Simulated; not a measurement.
# MgF2: response to strain, part 2 of 2

Aim: deform MgF2 (zz strain of +2 %) and compute stress, forces and field gradients with LAPW, PAW and all-electron datasets made for the crystal.

DFT PBE; a database cell (COD). «Crystal datasets» are all-electron PAW datasets made for this crystal. The steps go on from the part before.

## Step 5: Datasets made for this crystal

input.yaml reads:

```yaml
crystal:
  lattice:
    - [4.6213, 0.0, 0.0]
    - [0.0, 4.6213, 0.0]
    - [0.0, 0.0, 3.076218]
  atoms:
    - { symbol: Mg, position: [0.0, 0.0, 0.0] }
    - { symbol: Mg, position: [0.5, 0.5, 0.5] }
    - { symbol: F, position: [0.3028, 0.3028, 0.0] }
    - { symbol: F, position: [0.1972, 0.8028, 0.5] }
    - { symbol: F, position: [0.6972, 0.6972, 0.0] }
    - { symbol: F, position: [0.8028, 0.1972, 0.5] }
kpoints:
  mp_grid: { grid: [5, 5, 7] }
scf:
  occupations: { method: fermi_dirac, width: 0.02 }
hamiltonian:
  xc: pbe
  pseudopotentials: { kind: all_electron, datasets: crystal }
output:
  forces: true
  stress: true
  eigenvalues: true
  efg: { contact_densities: true }
```

On the command line:

```bash
dft run input.yaml --threads 2 --pin off --max-ram 6144MiB --backend cpu --events-out ev --progress --plain --runs-dir out
```

The log of the run:

```text
hamiltonian.pseudopotentials.datasets: crystal makes datasets for this crystal and solves the spheres of its atoms anew in each pass: cutoff 380.0 eV, the density's 1520.0 eV; for an error of 0.50 meV an atom under PBE, 3.0 meV for the cell; an energy difference from a run of another recipe may be off by several times the error for the cell, under r2SCAN by more, where some 0.1 meV an atom stays at smaller errors; F in spheres of 0.974 Å, 7 of its electrons in bands; Mg in spheres of 1.000 Å, 10 of its electrons in bands
Engine: dft
Pseudopotentials: kind: all_electron
Pseudopotential: Mg, paw, valence charge 10, recommended cutoff 380 eV (normal), Koelling and Harmon's equation, gaussian nucleus
Pseudopotential: F, paw, valence charge 7, recommended cutoff 380 eV (normal), Koelling and Harmon's equation, gaussian nucleus
Functional definition: PBE
  parameter kappa = 0.804
  parameter beta = 0.06672455060314922
  exchange = pbe_x(kappa = kappa, mu = beta*pi^2/3)
  correlation = pbe_c(beta = beta)
Crystal: 6 atoms, lattice volume = 65.697 Å³
Basis set: ecut = 380 eV, 1089 PW (Γ), exchange–correlation on 60×60×40 points (8 copies of the dense FFT grid, shifted against one another)
Bands: 30, of which v1, the nominal top of the filled ones, is band 24 counted from 1 (23 counted from 0)
Symmetry: 16 space group operations
Space group: P42/mnm (ITA 136), of the structure as read, at distance tolerance 4.0e-5 Å
k-points: 24 of 175
Non-local potential: Mg, projectors of the file, l = 0: 2, l = 1: 2
Non-local potential: F, projectors of the file, l = 0: 2, l = 1: 2
PAW form: soft (Blöchl's): semilocal exchange-correlation on the pseudo side does not see the compensation charge
PAW one-centre angular grid: Mg, 110 points (default); XC on its mesh's 1909 points in the sphere
PAW one-centre angular grid: F, 110 points (default); XC on its mesh's 1921 points in the sphere
Initial density: superposition of atomic densities (neutral atoms: chi_scale 0, normalization atom)
Initial wavefunctions: pseudopotential atomic-orbital guess
Functional: x = pbe(κ = 0.804, μ = 0.2195149727645171), c = pbe(β = 0.06672455060314922)
iter 1 solved again at ethr=1.80e-2 eV; its pass at ethr=1.00e-1 eV (dr2=8.65e0 eV) is discarded
SCF iter   1: F=—  HF=-21790.333388 eV  |F-HF|=—  |Δ(HF+E_count)|=         —  Δρ=1.26e-1  dr2=8.68e0  ethr=1.80e-2  ⟨swp⟩=2.4  Hψ=3589  notcnv=0
preconditioner: auto → Resta (q_TF=auto, 2.589 Å⁻¹)  ε∞=2.5  [insulator: Δε(μ)=8.626 eV  Ē_g=20.924 eV  σ=0.020 eV  W_gap=1.00  n_scr=18 (ndim 8)  ℏωp=25.9 eV  f_vac=0.000  D(μ)=0.00/eV (n_scr^D=0)  ε∞_Penn≈2.5]
iter 2 solved again at ethr=7.30e-4 eV; its pass at ethr=1.80e-2 eV (dr2=3.50e-1 eV) is discarded
SCF iter   2: F=—  HF=-21787.927656 eV  |F-HF|=—  |Δ(HF+E_count)|=    2.41e0  Δρ=3.18e-2  dr2=3.49e-1  ethr=7.30e-4  ⟨swp⟩=3.2  Hψ=3292  notcnv=0  defer=11
SCF iter   3: F=—  HF=-21787.889274 eV  |F-HF|=—  |Δ(HF+E_count)|=   3.84e-2  Δρ=1.69e-2  dr2=1.66e-1  ethr=7.28e-4  ⟨swp⟩=2.5  Hψ=1455  notcnv=0  defer=8
SCF iter   4: F=—  HF=-21787.912858 eV  |F-HF|=—  |Δ(HF+E_count)|=   2.36e-2  Δρ=3.56e-3  dr2=3.15e-3  ethr=3.45e-4  ⟨swp⟩=3.8  Hψ=1869  notcnv=0  defer=3
SCF iter   5: F=—  HF=-21787.921172 eV  |F-HF|=—  |Δ(HF+E_count)|=   8.31e-3  Δρ=3.64e-4  dr2=3.04e-5  ethr=6.57e-6  ⟨swp⟩=3.8  Hψ=1822  notcnv=0  defer=6
SCF iter   6: F=—  HF=-21787.921225 eV  |F-HF|=—  |Δ(HF+E_count)|=   5.28e-5  Δρ=2.26e-4  dr2=1.71e-5  ethr=6.33e-8  ⟨swp⟩=4.2  Hψ=2231  notcnv=0  defer=3
SCF iter   7: F=—  HF=-21787.921129 eV  |F-HF|=—  |Δ(HF+E_count)|=   9.55e-5  Δρ=8.29e-5  dr2=3.14e-6  ethr=3.56e-8  ⟨swp⟩=3.1  Hψ=1598  notcnv=0  defer=1
SCF iter   8: F=-21787.921132 eV  HF=-21787.921132 eV  |F-HF|=3.62e-8  |Δ(HF+E_count)|=   2.81e-6  Δρ=9.79e-6  dr2=6.45e-8  ethr=6.54e-9  ⟨swp⟩=3.0  Hψ=1648  notcnv=0  defer=1
SCF 1 converged in 8 iterations: F = -21787.921142 eV  dr2 = 6.45e-8
  Residual-converged pass: ⟨swp⟩=4.0  Hψ=1890  notcnv=0  max |occ|·‖R‖ = 6.6e-6 eV (tolerance 6.7e-6 eV)  dr2=6.52e-8  dr2_onsite=4.87e-8  max |Δocc| = 0.0e0
SCF converged after 8 iterations
Free energy (F): -21787.921142 eV
Harris-Foulkes:  -21787.921142 eV  (|F-HF|=3.62e-8)
Internal energy: -21787.921142 eV  (E = F + TS)
E sigma→0 (E₀):  -21787.921142 eV
Past the cutoff: the bands carry plane waves up to 1.75 times it, of which those up to 1.5 times it add -0.000222 eV an atom, each by itself; the spheres take 0.000321 eV an atom off the energy for waves past 1.75 times it
By the cutoff:   a pressure is off by up to 0.010 GPa (1.2 times the spheres' own share and the shells' term, over an atom's volume, and 0.004 GPa: a bound that held against runs at twice the plane waves)
Past the cutoffs: a stress includes 0.0035 GPa for waves and charges beyond them, in addition to the slope of what the spheres take
In the spheres:  the bands' charges fall short by 3.0e-7 e at most (sound up to 1e-3)
Fermi energy:    5.748536 eV
--- Per-component energies (eV) ---
  The terms above E_closure are by the made datasets' own strengths, without shells solved beside the bands.
--- Forces (eV/Å), atoms counted from 1 ---
  atom   1  Mg    -0.00000000     0.00000000     0.00000000
  atom   2  Mg    -0.00000000    -0.00000000     0.00000000
  atom   3  F      0.01118573     0.01118573     0.00000000
  atom   4  F     -0.01118573     0.01118573     0.00000000
  atom   5  F     -0.01118573    -0.01118573     0.00000000
  atom   6  F      0.01118573    -0.01118573     0.00000000
  max |Σ_I F_I| component: 5.20e-18 eV/Å
--- Stress (GPa, compression-positive) ---
        4.092486       0.000000       0.000000
        0.000000       4.092486       0.000000
        0.000000       0.000000       3.140644
  P = ⅓ Tr σ = 3.7752 GPa (37.752 kbar)
--- PAW observables at the nuclei: V_zz in 10²¹ V/m², potentials from the cell's mean, atoms counted from 1 ---
  atom   1  Mg V_zz =    +0.845861   η = 0.0464   by run symmetry: allowed
            electrostatic potential = -1100.406560 V   contact ρ = 7799.794003 e/Å³
  atom   2  Mg V_zz =    +0.845861   η = 0.0464   by run symmetry: allowed
            electrostatic potential = -1100.406560 V   contact ρ = 7799.794003 e/Å³
  atom   3  F  V_zz =    -4.892029   η = 0.3131   by run symmetry: allowed
            electrostatic potential = -736.137182 V   contact ρ = 3126.513809 e/Å³
  atom   4  F  V_zz =    -4.892029   η = 0.3131   by run symmetry: allowed
            electrostatic potential = -736.137182 V   contact ρ = 3126.513809 e/Å³
  atom   5  F  V_zz =    -4.892029   η = 0.3131   by run symmetry: allowed
            electrostatic potential = -736.137182 V   contact ρ = 3126.513809 e/Å³
  atom   6  F  V_zz =    -4.892029   η = 0.3131   by run symmetry: allowed
            electrostatic potential = -736.137182 V   contact ρ = 3126.513809 e/Å³
--- Band table (eV; the first three rows and the last of 24) ---
  k-point 0: bands = ["-68.6468", "-68.6458", "-35.4284", "-35.4284", "-35.4011", "-35.4011", "-35.3978", "-35.3942", "-18.4873", "-17.6694", "-17.6694", "-17.6078", "-1.8054", "-0.2481", "0.1729", "0.1729", "0.3071", "0.3730", "0.9968", "0.9968", "1.4946", "1.9065", "1.9065", "2.2161", "9.2800", "14.4260", "14.4260"]
  k-point 1: bands = ["-68.6463", "-68.6455", "-35.4262", "-35.4262", "-35.4053", "-35.4022", "-35.4010", "-35.4010", "-18.4149", "-17.6589", "-17.6589", "-17.6182", "-1.6805", "-0.1140", "0.1291", "0.2324", "0.2324", "0.2993", "0.8322", "0.8322", "1.1323", "1.8394", "1.8394", "2.1169", "9.8728", "14.8741", "14.8741"]
  k-point 2: bands = ["-68.6453", "-68.6448", "-35.4221", "-35.4212", "-35.4212", "-35.4200", "-35.4010", "-35.4010", "-18.2254", "-17.6672", "-17.6351", "-17.6351", "-1.3490", "-0.2031", "0.0242", "0.2595", "0.2688", "0.2688", "0.4404", "0.6191", "0.6191", "1.6538", "1.6538", "1.8205", "11.3087", "15.9425", "15.9425"]
  k-point 23: bands = ["-68.6444", "-68.6444", "-35.4355", "-35.4350", "-35.4170", "-35.4168", "-35.4014", "-35.4010", "-17.8527", "-17.8278", "-17.6635", "-17.6561", "-1.4290", "-1.3710", "-0.6775", "-0.6690", "0.4512", "0.7519", "0.8383", "1.0607", "1.5341", "1.5908", "1.6982", "1.7331", "14.6245", "15.4506", "15.4561"]
```

Run time: 5.5 s. Hardware: 2 threads of Intel Xeon 6975P-C (Granite Rapids), shared host; peak memory 0.6 GiB.

Result: pressure 3.78 GPa; gap on the k mesh 7.06 eV (an odd mesh misses the zone boundary); largest force 0.016 eV/Å; Vzz Mg1 0.85 (η = 0.05), F3 -4.89 (η = 0.31) (10²¹ V/m²).

## Step 6: Stress and forces compared

Stress (GPa, compression positive):

```
          method    xx    yy    zz    yz    xz    xy
            LAPW  4.10  4.10  3.14  0.00  0.00  0.00
             PAW  4.06  4.06  3.12  0.00  0.00  0.00
crystal datasets  4.09  4.09  3.14  0.00  0.00  0.00
```

Forces (eV/Å):

| atom | LAPW x | LAPW y | LAPW z | PAW x | PAW y | PAW z | crystal datasets x | crystal datasets y | crystal datasets z |
| --- | --- | --- | --- | --- | --- | --- | --- | --- | --- |
| Mg1 | 0.000 | 0.000 | 0.000 | 0.000 | 0.000 | 0.000 | 0.000 | 0.000 | 0.000 |
| Mg2 | 0.000 | 0.000 | 0.000 | 0.000 | 0.000 | 0.000 | 0.000 | 0.000 | 0.000 |
| F3 | 0.011 | 0.011 | 0.000 | 0.013 | 0.013 | 0.000 | 0.011 | 0.011 | 0.000 |
| F4 | -0.011 | 0.011 | 0.000 | -0.013 | 0.013 | 0.000 | -0.011 | 0.011 | 0.000 |
| F5 | -0.011 | -0.011 | 0.000 | -0.013 | -0.013 | 0.000 | -0.011 | -0.011 | 0.000 |
| F6 | 0.011 | -0.011 | 0.000 | 0.013 | -0.013 | 0.000 | 0.011 | -0.011 | 0.000 |

| method | pressure (GPa) | gap on the k mesh (eV) | largest force (eV/Å) | Vzz Mg1 (10²¹ V/m²) | Vzz F3 (10²¹ V/m²) | SCF cycles, all passes |
| --- | --- | --- | --- | --- | --- | --- |
| LAPW | 3.78 | 7.06 | 0.016 | – | – | 8 |
| PAW | 3.75 | 7.08 | 0.018 | 0.84 | -4.93 | 6 |
| crystal datasets | 3.78 | 7.06 | 0.016 | 0.85 | -4.89 | 8 |

## Step 7: Summary of results

This closing draws on all 2 parts.

| quantity | value |
| --- | --- |
| pressure | LAPW 3.78, PAW 3.75, crystal datasets 3.78 GPa |
| largest shear or deviatoric stress (LAPW) | 0.63 GPa |

The largest part of the stress beyond the pressure is 0.63 GPa in size, in the zz component; the atoms are carried along and not relaxed. No run of the undeformed cell stands beside it, so the pressure holds what the given cell had before the change. PAW: stress within 0.03 GPa of LAPW. Crystal datasets: stress within 0.01 GPa of LAPW.
